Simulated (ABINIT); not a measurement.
# HfS (P-6m2) in ABINIT: a series of runs

Aim: see how the results for HfS move with the level of theory and the settings. Levels: PW91, WC, PBE+U. Tasks: single point.

Everything below comes from runs of ABINIT 10.8.3 (patched build). Logs are shortened: lines on timing, memory, paths and dates and some standing lists are left out, and cuts for length are marked. The log counts tension as positive stress, the text compression.

## Step 1: The structure

Symmetry: P-6m2, No. 187, hexagonal system. The conventional cell has a = 3.385 Å, b = 3.385 Å, c = 3.429 Å, α = 90.00°, β = 90.00°, γ = 120.00°. Hf (site symmetry -6m2) has 6 S at 2.60 Å as nearest neighbours. S (site symmetry -6m2) has 6 Hf at 2.60 Å as nearest neighbours.

The cell comes from a database or a generator and needn't be the stable form of this composition.

## Step 2: Single point, PW91

run.abi reads:

```
# Pseudopotentials
pp_dirpath "./"
pseudos "Hf.GGA_PBE-JTH.xml, S.GGA_PBE-JTH.xml"

# Structure
acell 6.3970933118 6.3970933117 6.4803167811
rprim
     1.0000000000     0.0000000000     0.0000000000
    -0.5000000000     0.8660254038     0.0000000000
     0.0000000000     0.0000000000     1.0000000000
ntypat 2
znucl 72 16
natom 2
typat 1 2
xred
     0.0000000000     0.0000000000     0.0000000000
     0.6666666667     0.3333333333     0.5000000000

# Plane-wave basis
ecut 24.0
pawecutdg 46.0
pawxcdev 0

# k points
kptopt 1
ngkpt 9 9 8
nshiftk 1
shiftk 0.0 0.0 0.0

# Exchange and correlation
ixc -109134

# Bands and occupations
nband 13
occopt 3
tsmear 0.05 eV

# SCF cycle
nstep 100
tolvrs 1.0e-9

# Output
iomode 3
prtwf 0
prtden 0
prteig 0
prtebands 0
enunit 2
```

Potentials or basis: JTH PAW PBE v2.0.

Started as:

```sh
> abinit run.abi > log 2>&1
```

run.abo:

```text
.Version 10.8.3 of ABINIT
 Symmetries : space group P-6 m 2 (#187); Bravais hP (primitive hexag.)
================================================================================
 Values of the parameters that define the memory need of the present run
     intxc =       0    ionmov =       0      iscf =      17    lmnmax =      18
     lnmax =       6     mgfft =      30  mpssoang =       3    mqgrid =    3001
     natom =       2  nloc_mem =       2    nspden =       1   nspinor =       1
    nsppol =       1      nsym =      12    n1xccc =       1    ntypat =       2
    occopt =       3   xclevel =       2
       mpw =        1317          nfft =       27000          nkpt =          60
 PAW method is used; the additional fine FFT grid is defined by:
   mgfftf=        40    nfftf =     64000
================================================================================
================================================================================

--------------------------------------------------------------------------------
------------- Echo of variables that govern the present computation ------------
--------------------------------------------------------------------------------
 -outvars: echo values of preprocessed input variables --------
            acell      6.3970933118E+00  6.3970933117E+00  6.4803167811E+00 Bohr
              amu      1.78490000E+02  3.20660000E+01
             ecut      2.40000000E+01 Hartree
           enunit           2
                       outvar_i_n : Printing only first  50 k-points.
              ixc     -109134
                       outvar_i_n : Printing only first  50 k-points.
         kptrlatt        9    0    0      0    9    0      0    0    8
          kptrlen      5.18425342E+01
            natom           2
            nband          13
            ngfft          30      30      30
          ngfftdg          40      40      40
             nkpt          60
            nstep         100
             nsym          12
           ntypat           2
                       prtocc : prtvol=0, do not print more k-points.
           occopt           3
        pawecutdg      4.60000000E+01 Hartree
         pawxcdev           0
           prtden           0
        prtebands           0
           prteig           0
            prtwf           0
            rprim      1.0000000000E+00  0.0000000000E+00  0.0000000000E+00
                      -5.0000000000E-01  8.6602540380E-01  0.0000000000E+00
                       0.0000000000E+00  0.0000000000E+00  1.0000000000E+00
          spgroup         187
           tolvrs      1.00000000E-09
           tsmear      1.83746611E-03 Hartree
            typat      1  2
           useylm           1
                       outvars : Printing only first  50 k-points.
           xangst      0.0000000000E+00  0.0000000000E+00  0.0000000000E+00
                       1.6925979972E+00  9.7722190929E-01  1.7146179788E+00
            xcart      0.0000000000E+00  0.0000000000E+00  0.0000000000E+00
                       3.1985466559E+00  1.8466817728E+00  3.2401583905E+00
             xred      0.0000000000E+00  0.0000000000E+00  0.0000000000E+00
                       6.6666666667E-01  3.3333333333E-01  5.0000000000E-01
            znucl       72.00000   16.00000

================================================================================

 chkinp: Checking input parameters for consistency.

================================================================================
== DATASET  1 ==================================================================

--- !DatasetInfo
iteration_state: {dtset: 1, }
dimensions: {natom: 2, nkpt: 60, mband: 13, nsppol: 1, nspinor: 1, nspden: 1, mpw: 1317, }
cutoff_energies: {ecut:  24.0, pawecutdg:  46.0, }
electrons: {nelect:   1.80000000E+01, charge:   0.00000000E+00, occopt:   3.00000000E+00, tsmear:   1.83746611E-03, }
meta: {optdriver: 0, ionmov: 0, optcell: 0, iscf: 17, paral_kgb: 0, }
...

 Real(R)+Recip(G) space primitive vectors, cartesian coordinates (Bohr,Bohr^-1):
 R(1)=  6.3970933  0.0000000  0.0000000  G(1)=  0.1563210  0.0902520  0.0000000
 R(2)= -3.1985467  5.5400453  0.0000000  G(2)=  0.0000000  0.1805039  0.0000000
 R(3)=  0.0000000  0.0000000  6.4803168  G(3)=  0.0000000  0.0000000  0.1543134
 Unit cell volume ucvol=  2.2966364E+02 bohr^3
 Angles (23,13,12)=  9.00000000E+01  9.00000000E+01  1.20000000E+02 degrees

 Coarse grid specifications (used for wave-functions):

 getcut: wavevector=  0.0000  0.0000  0.0000  ngfft=  30  30  30
         ecut(hartree)=     24.000   => boxcut(ratio)=   2.09920

 Fine grid specifications (used for densities):

 getcut: wavevector=  0.0000  0.0000  0.0000  ngfft=  40  40  40
         ecut(hartree)=     46.000   => boxcut(ratio)=   2.02171

--- Pseudopotential description ------------------------------------------------
- pspini: atom type   1  psp file is ./Hf.GGA_PBE-JTH.xml
 Pseudopotential format is: paw10
 basis_size (lnmax)=  6 (lmn_size= 18), orbitals=   0   0   1   1   2   2
 Spheres core radius: rc_sph= 2.41119446
 Shapefunction is SIN type: shapef(r)=[sin(pi*r/rshp)/(pi*r/rshp)]**2
 Radius for shape functions =  2.41119446
 Compensation charge density is not taken into account in XC energy/potential

- pspini: atom type   2  psp file is ./S.GGA_PBE-JTH.xml
 Pseudopotential format is: paw10
 basis_size (lnmax)=  4 (lmn_size=  8), orbitals=   0   0   1   1
 Spheres core radius: rc_sph= 1.90380259
 Shapefunction is SIN type: shapef(r)=[sin(pi*r/rshp)/(pi*r/rshp)]**2
 Radius for shape functions =  1.40128485
 Compensation charge density is not taken into account in XC energy/potential

   1.72914316E+03                                ecore*ucvol(ha*bohr**3)
--------------------------------------------------------------------------------

[... 7 lines left out ...]

     iter   Etot(hartree)      deltaE(h)  residm     nres2
 ETOT  1  -59.655929407220    -5.966E+01 3.154E+00 1.079E+00
 ETOT  2  -60.561010492558    -9.051E-01 7.963E-02 1.584E+00
 ETOT  3  -60.553712375785     7.298E-03 1.062E-01 3.807E-01
 ETOT  4  -60.552209105901     1.503E-03 6.689E-03 2.287E-02
 ETOT  5  -60.552357579174    -1.485E-04 7.005E-03 3.355E-03
 ETOT  6  -60.552345848122     1.173E-05 7.159E-03 7.586E-05
 ETOT  7  -60.552346251208    -4.031E-07 1.058E-02 1.065E-05
 ETOT  8  -60.552346261757    -1.055E-08 3.081E-03 5.727E-07
 ETOT  9  -60.552346266048    -4.292E-09 2.266E-03 4.905E-08
 ETOT 10  -60.552346266159    -1.109E-10 6.078E-04 1.110E-09
 ETOT 11  -60.552346266157     2.515E-12 8.803E-04 5.142E-11

 At SCF step   11       nres2   =  5.14E-11 < tolvrs=  1.00E-09 =>converged.

 Cartesian components of stress tensor (hartree/bohr^3)
  sigma(1 1)= -5.54438096E-05  sigma(3 2)=  0.00000000E+00
  sigma(2 2)= -5.54438098E-05  sigma(3 1)=  0.00000000E+00
  sigma(3 3)= -7.32521261E-05  sigma(2 1)= -2.95371219E-13

--- !ResultsGS
iteration_state: {dtset: 1, }
comment   : Summary of ground state results
lattice_vectors:
- [  6.3970933,   0.0000000,   0.0000000, ]
- [ -3.1985467,   5.5400453,   0.0000000, ]
- [  0.0000000,   0.0000000,   6.4803168, ]
lattice_lengths: [   6.39709,    6.39709,    6.48032, ]
lattice_angles: [ 90.000,  90.000, 120.000, ] # degrees, (23, 13, 12)
lattice_volume:   2.2966364E+02
convergence: {deltae:  2.515E-12, res2:  5.142E-11, residm:  8.803E-04, diffor: null, }
etotal    :  -6.05523463E+01
entropy   :   0.00000000E+00
fermie    :   1.52375984E-01
cartesian_stress_tensor: # hartree/bohr^3
- [ -5.54438096E-05,  -2.95371219E-13,   0.00000000E+00, ]
- [ -2.95371219E-13,  -5.54438098E-05,   0.00000000E+00, ]
- [  0.00000000E+00,   0.00000000E+00,  -7.32521261E-05, ]
pressure_GPa:   1.8059E+00
xred      :
- [  0.0000E+00,   0.0000E+00,   0.0000E+00, Hf]
- [  6.6667E-01,   3.3333E-01,   5.0000E-01,  S]
cartesian_forces: # hartree/bohr
- [ -0.00000000E+00,  -1.45809920E-28,  -0.00000000E+00, ]
- [ -0.00000000E+00,   1.45809920E-28,  -0.00000000E+00, ]
force_length_stats: {min:   1.45809920E-28, max:   1.45809920E-28, mean:   1.45809920E-28, }
...

 Integrated electronic density in atomic spheres:
 ------------------------------------------------
 Atom  Sphere_radius  Integrated_density
    1        2.41119          9.55825615
    2        1.90380          3.69104457

================================================================================

 ----iterations are completed or convergence reached----

 Mean square residual over all n,k,spin=   56.585E-07; max=  88.030E-05
 reduced coordinates (array xred) for    2 atoms
       0.000000000000      0.000000000000      0.000000000000
       0.666666666667      0.333333333333      0.500000000000
 rms dE/dt=  9.0648E-28; max dE/dt=  2.1541E-27; dE/dt below (all hartree)
    1       0.000000000000      0.000000000000      0.000000000000
    2       0.000000000000      0.000000000000      0.000000000000

 cartesian coordinates (angstrom) at end:
    1      0.00000000000000     0.00000000000000     0.00000000000000
    2      1.69259799717282     0.97722190929474     1.71461797883199

 cartesian forces (hartree/bohr) at end:
    1     -0.00000000000000    -0.00000000000000    -0.00000000000000
    2     -0.00000000000000     0.00000000000000    -0.00000000000000
 frms,max,avg= 8.4183397E-29 1.4580992E-28   0.000E+00  0.000E+00  0.000E+00 h/b

 cartesian forces (eV/Angstrom) at end:
    1     -0.00000000000000    -0.00000000000000    -0.00000000000000
    2     -0.00000000000000     0.00000000000000    -0.00000000000000
 frms,max,avg= 4.3288843E-27 7.4978476E-27   0.000E+00  0.000E+00  0.000E+00 e/A
 length scales=  6.397093311800  6.397093311700  6.480316781100 bohr
              =  3.385195994328  3.385195994275  3.429235957664 angstroms
 Fermi (or HOMO) energy (hartree) =   0.15238   Average Vxc (hartree)=  -0.43545
 Eigenvalues (hartree) for nkpt=  60  k points:
 kpt#   1, nband= 13, wtk=  0.00154, kpt=  0.0000  0.0000  0.0000 (reduced coord)
  -2.15203   -1.00292   -0.99333   -0.99333   -0.44893    0.00279    0.00279    0.00981
   0.03735    0.20849    0.24554    0.24554    0.25935
      occupation numbers for kpt#   1
   2.00000    2.00000    2.00000    2.00000    2.00000    2.00000    2.00000    2.00000
   2.00000    0.00000    0.00000    0.00000    0.00000
 prteigrs : prtvol=0 or 1, do not print more k-points.

 Fermi (or HOMO) energy (eV) =   4.14636   Average Vxc (eV)= -11.84914
 Eigenvalues (   eV  ) for nkpt=  60  k points:
 kpt#   1, nband= 13, wtk=  0.00154, kpt=  0.0000  0.0000  0.0000 (reduced coord)
 -58.55959  -27.29086  -27.02984  -27.02984  -12.21599    0.07597    0.07597    0.26695
   1.01623    5.67335    6.68145    6.68149    7.05738
 prteigrs : prtvol=0 or 1, do not print more k-points.

--- !EnergyTerms
iteration_state     : {dtset: 1, }
comment             : Components of total free energy in Hartree
kinetic             :  1.00268516228326E+01
hartree             :  7.17661139637726E+00
xc                  : -1.28725003986154E+01
Ewald energy        : -5.04323222722907E+01
psp_core            :  7.52902450795355E+00
local_psp           : -3.97839140031938E+00
PAW spherical_terms : -1.80015821782782E+01
internal            : -6.05523087223403E+01
'-kT*entropy'       : -3.79848019169536E-05
total_energy        : -6.05523467071422E+01
total_energy_eV     : -1.64771329434860E+03
...

--- !EnergyTermsDC
iteration_state     : {dtset: 1, }
comment             : '"Double-counting" decomposition of free energy'
band_energy         : -1.12560304941007E+01
Ewald energy        : -5.04323222722907E+01
psp_core            :  7.52902450795355E+00
xc_dc               : -1.21834304394749E+01
PAW spherical_terms :  5.79045041655798E+00
internal            : -6.05523082813548E+01
'-kT*entropy'       : -3.79848019169536E-05
total_energy_dc     : -6.05523462661567E+01
total_energy_dc_eV  : -1.64771328234878E+03
...

--- !EnergyTermsWithPAWCore
iteration_state     : {dtset: 1, }
comment             : 'Components of total free energy, including PAW core contributions'
Total energy        : -1.54795067141051E+04
Total energy DC     : -1.54795067136641E+04
Total energy (eV)   : -4.21218836094770E+05
Total energy DC (eV): -4.21218836082770E+05
...

 Cartesian components of stress tensor (hartree/bohr^3)
  sigma(1 1)= -5.54438096E-05  sigma(3 2)=  0.00000000E+00
  sigma(2 2)= -5.54438098E-05  sigma(3 1)=  0.00000000E+00
  sigma(3 3)= -7.32521261E-05  sigma(2 1)= -2.95371219E-13

-Cartesian components of stress tensor (GPa)         [Pressure=  1.8059E+00 GPa]
- sigma(1 1)= -1.63121320E+00  sigma(3 2)=  0.00000000E+00
- sigma(2 2)= -1.63121320E+00  sigma(3 1)=  0.00000000E+00
- sigma(3 3)= -2.15515196E+00  sigma(2 1)= -8.69012129E-09

== END DATASET(S) ==============================================================
================================================================================

 -outvars: echo values of variables after computation  --------
            acell      6.3970933118E+00  6.3970933117E+00  6.4803167811E+00 Bohr
           etotal     -6.0552346266E+01
            fcart     -0.0000000000E+00 -1.4580992041E-28 -0.0000000000E+00
                      -0.0000000000E+00  1.4580992041E-28 -0.0000000000E+00
            rprim      1.0000000000E+00  0.0000000000E+00  0.0000000000E+00
                      -5.0000000000E-01  8.6602540380E-01  0.0000000000E+00
                       0.0000000000E+00  0.0000000000E+00  1.0000000000E+00
           strten     -5.5443809628E-05 -5.5443809781E-05 -7.3252126142E-05
                       0.0000000000E+00  0.0000000000E+00 -2.9537121897E-13
           xangst      0.0000000000E+00  0.0000000000E+00  0.0000000000E+00
                       1.6925979972E+00  9.7722190929E-01  1.7146179788E+00
             xred      0.0000000000E+00  0.0000000000E+00  0.0000000000E+00
                       6.6666666667E-01  3.3333333333E-01  5.0000000000E-01
 Calculation completed.
```

Run time: 28 s. Hardware: 1 thread of Arm Neoverse V2, shared host; peak memory 0.13 GiB.

What came out:

| Property | Result |
| --- | --- |
| Free energy | -1647.7133 eV |
| Pressure | 1.8 GPa |
| Band gap on the k mesh | none (metal or under the smearing width) |
| Valence electrons inside the program's atomic spheres | Hf 9.56; S 3.69 |

Caveat: the PAW data sets were made with another functional, which shifts forces and pressure a little. The run has no spin-orbit coupling, so splittings on Hf are missing.

## Step 3: Single point, WC

Edit run.abi of step 2 so:

```diff
@@ -30,3 +30,3 @@
 # Exchange and correlation
-ixc -109134
+ixc 23
```

Potentials or basis: JTH PAW PBE v2.0.

Started as:

```sh
> abinit run.abi > log 2>&1
```

Run time: 25 s. Hardware: 1 thread of Arm Neoverse V2, shared host; peak memory 0.13 GiB.

Results (log left out):

```
Free energy                                           : -1647.6644 eV
Pressure                                              : -3.0 GPa
Band gap on the k mesh                                : none (metal or under the smearing width)
Valence electrons inside the program's atomic spheres : Hf 9.56; S 3.67
```

Stress tensor (GPa, compression positive):
```
-3.00  0.00  0.00
 0.00 -3.00  0.00
 0.00  0.00 -3.08
```

Levels at points of the mesh, in eV from the Fermi level:
| k point | band 7 | band 8 | band 9 | band 10 | band 11 | band 12 |
| --- | --- | --- | --- | --- | --- | --- |
| (0.00, 0.00, 0.00) | -4.02 | -3.83 | -3.14 | 1.49 | 2.54 | 2.60 |
| (0.00, 0.00, 0.50) | -3.59 | -3.59 | -0.03 | -0.03 | 2.00 | 2.00 |

Caveat: the PAW data sets were made with another functional, which shifts forces and pressure a little. The run has no spin-orbit coupling, so splittings on Hf are missing.

[end of part 1 of 2]
